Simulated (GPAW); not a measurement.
Crystal: TaW.

```xyz
2
Lattice="1.6141 -2.3070 0.0000 1.6141 2.3070 0.0000 0.0000 0.0000 4.5214" Properties=species:S:1:pos:R:3 pbc="T T T"
W     1.6141    0.0000    2.2607
Ta    0.0000    0.0000    0.0000
```

The cell comes from a database or a generator and needn't be the stable form of this composition.

| Item | Value |
| --- | --- |
| Program | GPAW 26.7.0 |
| Task | relaxation of cell and atoms |
| Functional | PBEsol |
| Dispersion | D3(BJ) |
| Potentials or basis | PAW data sets generated in the run's folder for this functional |
| Cutoff | 600 eV |
| Basis | pw |
| k mesh | 7 × 7 × 5 |
| Occupations | fermi-dirac, width 0.05 eV |
| Spin | no spin polarisation |

At the start: pressure -11.8 GPa; volume 16.84 Å³/atom.

**Question.** Where does the relaxation end?

**Answer.** Over 6 steps the energy falls by 29.6 meV/atom and the volume is 16.07 Å³/atom (-4.5 %); space group Cmmm (No. 65, to 0.05 Å).

The path:
```
step  energy change (eV)  largest force (eV/Å)  pressure (GPa)  volume (Å³)
   1              0.0000                0.0000          -11.76        33.67
   2             -0.0470                0.0000           -5.26        32.79
   3             -0.0579                0.0000            0.26        32.12
   4             -0.0582                0.0000            0.09        32.14
   5             -0.0591                0.0000           -0.18        32.16
   6             -0.0591                0.0000           -0.05        32.15
```

Final structure:
```yaml
crystal:
  lattice:
    - [1.58327, -2.26075, 0.00000]
    - [1.58327, 2.26075, 0.00000]
    - [0.00000, 0.00000, 4.49071]
  atoms:
    - { symbol: W, position: [0.50000, 0.50000, 0.50000] }
    - { symbol: Ta, position: [0.00000, 0.00000, 0.00000] }
```

Caveat: the real-space grid changes only in steps as the cell moves; pairwise dispersion overbinds metals, which lowers pressure and volume.

The PBEsol+D3(BJ) cell relaxation behind this (2 atoms in its input) took 64 s of wall time on one thread of Intel Xeon 6975P-C (Granite Rapids). The host was shared with other jobs.
